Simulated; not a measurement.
Input and command of a calculation (plane waves; scalar-relativistic PAW potentials unless the input names others):

```yaml
crystal:
  lattice:
    - [7.0150977458, -4.0501685719, 7.665490654]
    - [0.0, 8.1003371438, 7.665490654]
    - [-7.0150977458, -4.0501685719, 7.665490654]
  atoms:
    - { symbol: Cd, position: [0.2215768966, 0.2225736697, 0.5559693913] }
    - { symbol: Cd, position: [0.8925304677, 0.5565870312, 0.556050035] }
    - { symbol: Cd, position: [0.5550356331, 0.2226453149, 0.2221678063] }
    - { symbol: Cd, position: [0.8789153176, 0.2366755284, 0.879425699] }
    - { symbol: Cd, position: [0.2214513331, 0.5562754835, 0.2225281631] }
    - { symbol: Cd, position: [0.5549613845, 0.8938660079, 0.55597939] }
    - { symbol: Cd, position: [0.8785238274, 0.8803498118, 0.235642001] }
    - { symbol: Cd, position: [0.5550650188, 0.5565438087, 0.8934964548] }
    - { symbol: Cd, position: [0.234828764, 0.8801644685, 0.8796493271] }
    - { symbol: Cd, position: [0.6083292921, 0.2785606287, 0.6092072014] }
    - { symbol: Cd, position: [0.277376141, 0.6097202433, 0.6090702257] }
    - { symbol: Cd, position: [0.9418999816, 0.2814196015, 0.2805868041] }
    - { symbol: Cd, position: [0.2796707396, 0.281218659, 0.9429114208] }
    - { symbol: Cd, position: [0.6081918626, 0.6097552304, 0.2782581419] }
    - { symbol: Cd, position: [0.9436184857, 0.944916627, 0.6185154112] }
    - { symbol: Cd, position: [0.2791385086, 0.9437004591, 0.2804286884] }
    - { symbol: Cd, position: [0.9436264821, 0.619321581, 0.9444033778] }
    - { symbol: Cd, position: [0.6178313609, 0.9449918923, 0.9443684462] }
    - { symbol: Te, position: [0.34581771, 0.3471563199, 0.6800244388] }
    - { symbol: Te, position: [0.0149091809, 0.6818282723, 0.681261299] }
    - { symbol: Te, position: [0.6790013478, 0.347179551, 0.3466258017] }
    - { symbol: Te, position: [0.0124497568, 0.3511044527, 0.013296905] }
    - { symbol: Te, position: [0.3456583424, 0.6808208302, 0.346582564] }
    - { symbol: Te, position: [0.6804151642, 0.0161220814, 0.6811669968] }
    - { symbol: Te, position: [0.0120026498, 0.014076265, 0.350349417] }
    - { symbol: Te, position: [0.6804069125, 0.681843341, 0.0157722317] }
    - { symbol: Te, position: [0.3495316812, 0.0139264417, 0.0132095551] }
    - { symbol: Te, position: [0.7296995306, 0.4101318771, 0.7306477844] }
    - { symbol: Te, position: [0.4085234574, 0.7312320686, 0.7307656879] }
    - { symbol: Te, position: [0.0694429324, 0.4033552582, 0.403089963] }
    - { symbol: Te, position: [0.4020088521, 0.4034472937, 0.0703555394] }
    - { symbol: Te, position: [0.7298415961, 0.7312596383, 0.4094284003] }
    - { symbol: Te, position: [0.0695239201, 0.0710189736, 0.7413240035] }
    - { symbol: Te, position: [0.4019503995, 0.0707218946, 0.4027342619] }
    - { symbol: Te, position: [0.069666085, 0.7418070114, 0.0706074496] }
    - { symbol: Te, position: [0.740590325, 0.0711382017, 0.0701678038] }
    - { symbol: Na, position: [0.055753944, 0.0571582676, 0.0563920597] }
  host:
    lattice:
      - [4.6767318305, 0.0, 0.0]
      - [-2.3383659153, 4.0501685719, 0.0]
      - [0.0, 0.0, 7.665490654]
    atoms:
      - { symbol: Cd, position: [0.3333333333, 0.6666666667, 0.0002204788] }
      - { symbol: Cd, position: [0.6666666667, 0.3333333333, 0.5002204788] }
      - { symbol: Te, position: [0.3333333333, 0.6666666667, 0.3747795212] }
      - { symbol: Te, position: [0.6666666667, 0.3333333333, 0.8747795212] }
total_charge: 1
basis:
  ecutwfc: 420
  xc_grid: 2
kpoints:
  mp_grid: { grid: [2, 2, 2], shift: [0.5, 0.5, 0.5] }
hamiltonian:
  xc: pbe
  hubbard: { sites: [{ species: Na, l: f, u_eff: 30.0 }] }
scf:
  occupations: { method: gaussian, width: 0.01 }
  max_iter: 50
output:
  forces: true
  eigenvalues: true
```

```bash
dft run input.yaml --threads 4 --pin off --max-ram 10240MiB --backend cpu --events-out ev --progress --plain --runs-dir out
```

Question: What will the program do with this input?

Answer: The program refuses it, because of a U on a shell that isn't there (hamiltonian.hubbard: not typed → {"sites": [{"species": "Na", "l": "f", "u_eff": 30.0}]}). Without that key it is accepted.

Abridged log:
```
Error: inconsistent input (hamiltonian.hubbard.sites[].l, hamiltonian.hubbard.sites[].shell): the file of Na doesn't list 4f, and it can't be added: PBE doesn't bind the shell 4f of the free atom, whose level lies at +0.97 eV. Type an atom or ion with it (hamiltonian.pseudopotentials.projection_atoms), take another file or name another shell
```